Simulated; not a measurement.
# Cu: structure and electronic structure, part 2 of 2

Aim: relax Cu, then solve it with and without frozen cores. The runs shown use PAW, LAPW and crystal datasets. Its runs: relaxed (PAW); the reference run (LAPW, PAW and crystal datasets).

DFT r²SCAN; a database cell (COD). «Crystal datasets» are all-electron PAW datasets made for this crystal.

## Step 3: The relaxed cell, LAPW

Input file input.yaml:

```yaml
crystal:
  lattice:
    - [0.0, 1.7885846415, 1.7885846415]
    - [1.7885846415, 0.0, 1.7885846415]
    - [1.7885846415, 1.7885846415, 0.0]
  atoms:
    - { symbol: Cu, position: [0.0, 0.0, 0.0] }
kpoints:
  mp_grid: { grid: [24, 24, 24] }
scf:
  occupations: { method: fermi_dirac, width: 0.05 }
hamiltonian:
  xc: r2scan
  pseudopotentials: { kind: all_electron, lapw: { basis_error: 0.0005 } }
output:
  forces: true
  stress: true
  eigenvalues: true
```

The run is started by

```console
dft run input.yaml --threads 1 --pin off --max-ram 3072MiB --backend cpu --events-out ev --progress --plain --runs-dir out
```

Output, cut to the lines that bear on the results:

```text
LAPW: plane waves up to 9.237 Å⁻¹, error target 5.0e-4 eV per atom; small_component_spin mean_spin; Cu in spheres of 1.265 Å, 19 of its electrons in bands, Dirac shells []
[...]
Pseudopotentials: kind: all_electron
Pseudopotential: Cu, LAPW, valence charge 19, Koelling and Harmon's equation, gaussian nucleus
Functional definition: r2SCAN
[...]
Crystal: 1 atoms, lattice volume = 11.443 Å³
Basis set: ecut = 325.1025277809498 eV, 169 PW (Γ), exchange–correlation at level 3
Bands: 14, of which v1, the nominal top of the filled ones, is band 10 counted from 1 (9 counted from 0)
Symmetry: 48 space group operations
Space group: Fm-3m (ITA 225), of the structure as read, at distance tolerance 2.3e-5 Å
k-points: 413 of 13824
[...]
SCF iter   1: F=—  HF=-45042.268284 eV  |F-HF|=—  |Δ(HF+E_count)|=         —  Δρ=3.77e-2  dr2=7.53e-2  dr2_τ=2.05e0  ethr=3.95e-4  ⟨swp⟩=2.8  Hψ=41578  notcnv=0
[...]
the basis was enlarged: its passes take 1.7 MiB over the memory plan, 1 of 1 planned eigensolver slots
[...]
SCF iter   7: F=-45041.777852 eV  HF=-45041.777852 eV  |F-HF|=1.91e-9  |Δ(HF+E_count)|=   3.54e-7  Δρ=3.37e-6  dr2=7.22e-10  dr2_τ=7.26e-9  ethr=2.84e-10  ⟨swp⟩=3.0  Hψ=17755  notcnv=0
[...]
SCF converged after 7 iterations
Free energy (F): -45041.777852 eV
[...]
E sigma→0 (E₀):  -45041.776846 eV
Entropy (-TS):   -0.002012 eV (-2.012 meV/atom)
Fermi energy:    17.103602 eV
[...]
--- Forces (eV/Å), atoms counted from 1 ---
  atom   1  Cu    -0.00000000     0.00000000    -0.00000000
[...]
--- Stress (GPa, compression-positive) ---
       -0.128380       0.000000      -0.000000
        0.000000      -0.128380      -0.000000
       -0.000000      -0.000000      -0.128380
  P = ⅓ Tr σ = -0.1284 GPa (-1.284 kbar)
--- Band table (eV; the first three rows and the last of 413) ---
  k-point 0: bands = ["-99.4405", "-55.1922", "-55.1922", "-55.1922", "7.1079", "13.8807", "13.8807", "13.8807", "14.7434", "14.7434", "40.7298", "44.0069", "44.0069", "44.0069"]
[...]
```

Wall time 41 s (1 thread of Intel Xeon Platinum 8259CL at 2.50GHz (Skylake/Cascade Lake), shared host); peak memory 0.64 GiB.

Result: pressure -0.13 GPa; no gap.

## Step 4: The relaxed cell, PAW

Edit input.yaml of step 3 so:

```diff
@@ -13,3 +13,3 @@
   xc: r2scan
-  pseudopotentials: { kind: all_electron, lapw: { basis_error: 0.0005 } }
+  pseudopotentials: { kind: paw }
 output:
@@ -18 +18,5 @@
   eigenvalues: true
+  write_density: true
+  write_potential: true
+  elf: true
+  volumetric_format: npy
```

The run is started by

```console
dft run input.yaml --threads 1 --pin off --max-ram 3072MiB --backend cpu --events-out ev --progress --plain --runs-dir out
```

Output, cut to the lines that bear on the results:

```text
[...]
Pseudopotentials: kind: paw
Pseudopotential: Cu, paw, valence charge 19, recommended cutoff 500 eV (meta_gga)
Functional definition: r2SCAN
[...]
Crystal: 1 atoms, lattice volume = 11.443 Å³
Basis set: ecut = 500 eV, 283 PW (Γ), exchange–correlation on 80×80×80 points (64 copies of the dense FFT grid, shifted against one another)
Bands: 14, of which v1, the nominal top of the filled ones, is band 10 counted from 1 (9 counted from 0)
Symmetry: 48 space group operations
Space group: Fm-3m (ITA 225), of the structure as read, at distance tolerance 2.3e-5 Å
k-points: 413 of 13824
[...]
SCF iter   1: F=—  HF=-6631.258407 eV  |F-HF|=—  |Δ(HF+E_count)|=         —  Δρ=4.05e-2  dr2=1.03e-1  dr2_τ=7.58e-4  ethr=1.77e-3  ⟨swp⟩=5.5  Hψ=29395  notcnv=0
[...]
SCF iter   7: F=-6631.239798 eV  HF=-6631.239798 eV  |F-HF|=9.19e-11  |Δ(HF+E_count)|=   2.68e-8  Δρ=1.38e-6  dr2=6.33e-11  dr2_τ=7.00e-12  ethr=5.26e-10  ⟨swp⟩=9.2  Hψ=36485  notcnv=0
[...]
SCF converged after 7 iterations
Free energy (F): -6631.239798 eV
[...]
E sigma→0 (E₀):  -6631.238797 eV
Entropy (-TS):   -0.002004 eV (-2.004 meV/atom)
Fermi energy:    17.266739 eV
[...]
--- Forces (eV/Å), atoms counted from 1 ---
  atom   1  Cu    -0.00000000     0.00000000     0.00000000
[...]
--- Stress (GPa, compression-positive) ---
       -0.030051       0.000000       0.000000
        0.000000      -0.030051      -0.000000
        0.000000      -0.000000      -0.030051
  P = ⅓ Tr σ = -0.0301 GPa (-0.301 kbar)
--- Band table (eV; the first three rows and the last of 413) ---
  k-point 0: bands = ["-99.2690", "-55.0225", "-55.0225", "-55.0225", "7.2660", "14.0390", "14.0390", "14.0390", "14.9023", "14.9023", "40.8936", "43.9859", "43.9859", "43.9859"]
[...]
```

Run time: 12 s. Hardware: 1 thread of Intel Xeon Platinum 8259CL at 2.50GHz (Skylake/Cascade Lake), shared host; peak memory 0.53 GiB.

This run gives: pressure -0.03 GPa; no gap.

The fields are shown in the conventional cell of this run's space group, carried over from its grid by interpolation.

Density in a lattice plane of the grid's cell (edges 3.58 and 3.58 Å, at 0.000 of the third edge), which holds Cu.

Values in e/Å³, 12 rows by 12 columns:
```
31.90 15.65  2.56  0.54  0.23  0.18  0.17  0.18  0.23  0.54  2.54 15.74
 4.11  2.56  0.79  0.34  0.24  0.23  0.23  0.23  0.24  0.34  0.78  2.54
 0.72  0.54  0.34  0.29  0.34  0.54  0.72  0.54  0.34  0.29  0.34  0.54
 0.23  0.23  0.24  0.34  0.79  2.56  4.11  2.54  0.78  0.34  0.24  0.23
 0.17  0.18  0.23  0.54  2.56 15.65 31.90 15.74  2.54  0.54  0.23  0.18
 0.16  0.17  0.23  0.72  4.11 31.90 70.19 31.90  4.11  0.72  0.23  0.17
 0.17  0.18  0.23  0.54  2.54 15.74 31.90 15.65  2.56  0.54  0.23  0.18
 0.23  0.23  0.24  0.34  0.78  2.54  4.11  2.56  0.79  0.34  0.24  0.23
 0.72  0.54  0.34  0.29  0.34  0.54  0.72  0.54  0.34  0.29  0.34  0.54
 4.11  2.54  0.78  0.34  0.24  0.23  0.23  0.23  0.24  0.34  0.79  2.56
31.90 15.74  2.54  0.54  0.23  0.18  0.17  0.18  0.23  0.54  2.56 15.65
70.19 31.90  4.11  0.72  0.23  0.17  0.16  0.17  0.23  0.72  4.11 31.90
```
Columns run along the first of these edges and rows up along the second, over one cell in 12 and 12 even steps from the bottom left corner. Atoms in the plane (fractional): Cu at (0.00, 0.00), Cu at (0.50, 0.50).

ELF in the same plane.

Ten even steps from '0' (0.16) to '9' (0.93):
```
985310000011111000001357
543100000111111100000134
211000000000000000000011
000000000000000000000000
000000000000000000000000
000000000000000000000000
000000000011211000000000
111100000134543100000111
111000001358975310000011
111000001369996310000011
111000001357985310000011
111100000134543100000111
000000000011211000000000
000000000000000000000000
000000000000000000000000
000000000000000000000000
211000000000000000000011
543100000111111100000134
975310000011111000001358
996310000011111000001369
```
Columns run along the first of these edges and rows up along the second, over one cell in 24 and 20 even steps from the bottom left corner. Atoms in the plane (fractional): Cu at (0.00, 0.00), Cu at (0.50, 0.50).

Both are smooth fields of the valence electrons: close to the nuclei they are not physical.

## Step 5: The relaxed cell, crystal datasets

Edit input.yaml of step 4 so:

```diff
@@ -13,3 +13,3 @@
   xc: r2scan
-  pseudopotentials: { kind: paw }
+  pseudopotentials: { kind: all_electron, datasets: crystal }
 output:
@@ -18,5 +18 @@
   eigenvalues: true
-  write_density: true
-  write_potential: true
-  elf: true
-  volumetric_format: npy
```

The run is started by

```console
dft run input.yaml --threads 1 --pin off --max-ram 3072MiB --backend cpu --events-out ev --progress --plain --runs-dir out
```

Output, cut to the lines that bear on the results:

```text
[...]
Pseudopotentials: kind: all_electron
Pseudopotential: Cu, paw, valence charge 19, recommended cutoff 320 eV (normal), Koelling and Harmon's equation, gaussian nucleus
Functional definition: r2SCAN
[...]
Crystal: 1 atoms, lattice volume = 11.443 Å³
Basis set: ecut = 320 eV, 169 PW (Γ), exchange–correlation on 60×60×60 points (27 copies of the dense FFT grid, shifted against one another)
Bands: 14, of which v1, the nominal top of the filled ones, is band 10 counted from 1 (9 counted from 0)
Symmetry: 48 space group operations
Space group: Fm-3m (ITA 225), of the structure as read, at distance tolerance 2.3e-5 Å
k-points: 413 of 13824
[...]
SCF iter   1: F=—  HF=-45042.311197 eV  |F-HF|=—  |Δ(HF+E_count)|=         —  Δρ=1.55e-1  dr2=2.12e0  dr2_τ=2.02e-3  ethr=1.10e-2  ⟨swp⟩=2.0  Hψ=30844  notcnv=0
[...]
Past the cutoffs: a stress includes 0.0055 GPa for waves and charges beyond them, in addition to the slope of what the spheres take
In the spheres:  the bands' charges fall short by 8.5e-7 e at most (sound up to 1e-3)
Fermi energy:    17.103751 eV
[...]
  The terms above E_closure are by the made datasets' own strengths, without shells solved beside the bands.
--- Forces (eV/Å), atoms counted from 1 ---
  atom   1  Cu     0.00000000    -0.00000000    -0.00000000
[...]
--- Stress (GPa, compression-positive) ---
       -0.117689      -0.000000       0.000000
       -0.000000      -0.117689      -0.000000
        0.000000       0.000000      -0.117689
  P = ⅓ Tr σ = -0.1177 GPa (-1.177 kbar)
--- Band table (eV; the first three rows and the last of 413) ---
  k-point 0: bands = ["-99.4402", "-55.1919", "-55.1919", "-55.1919", "7.1076", "13.8811", "13.8811", "13.8811", "14.7437", "14.7437", "40.7303", "44.0062"]
[...]
```

It took 41 s on 1 thread of Intel Xeon Platinum 8259CL at 2.50GHz (Skylake/Cascade Lake), shared host; peak memory 0.76 GiB.

In short: pressure -0.12 GPa; no gap.

## Step 6: Side by side

```
                           run  pressure (GPa)  SCF cycles, all passes  time
            Relaxed cell, LAPW           -0.13                       7  41 s
             Relaxed cell, PAW           -0.03                       7  12 s
Relaxed cell, crystal datasets           -0.12                       9  41 s
```

## Step 7: Outcome

What follows sums up all 2 parts.

```
             quantity                  value
volume, relaxed (PAW)  11.443 Å³/atom, Fm-3m
           gap (LAPW)                   none
```

In words: Relaxing changes the volume by -3.1 %, to 11.44 Å³/atom. With 19 electrons in the bands of a cell, and no spin, a band must be partly filled: it is a metal at this level. In pressure, PAW differs from LAPW by +0.10 GPa.
